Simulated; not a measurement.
## AgB2 (P6/mmm)

Method: DFT PBE, scalar-relativistic, plane waves, PAW.

Settings: cutoff 420 eV, Γ-centred mesh 18×18×10 on the computed 3-atom cell, Gaussian smearing of 0.10 eV; no spin polarisation.

The structure is relaxed at this level of theory with its symmetry kept. Whether it is the stable form of this composition wasn't checked.

```
Ag B
1.0
     3.02230    0.00000    0.00000
    -1.51115    2.61739    0.00000
     0.00000    0.00000    4.05805
Ag B
1 2
Direct
  0.00000 0.00000 0.00000
  0.33333 0.66667 0.50000
  0.66667 0.33333 0.50000
```

| Quantity | Value |
| --- | --- |
| Space group | P6/mmm (No. 191) |
| Volume per atom | 10.70 Å³ |
| Formation energy from the elements' standard states (uncorrected) | +0.520 eV/atom |
| Kohn–Sham band gap | none (metal) |
| Density of states at the Fermi level | 0.87 states/eV per cell |
| Löwdin character within 0.5 eV of the Fermi level | B 2p 79 %, Ag 4d 13 % |
| Bader charges (e) | Ag (1 in the cell) 0.35, B (2 in the cell) -0.17 |

Run times: 3 timed runs behind this needed 0.82 to 84 s of wall time each, on 1 to 8 threads of Intel Xeon at 2.5 GHz (Skylake/Cascade Lake), where recorded. For example: PBE single point, 84 s on one thread. Some hosts were shared with other jobs. The program was a development build.
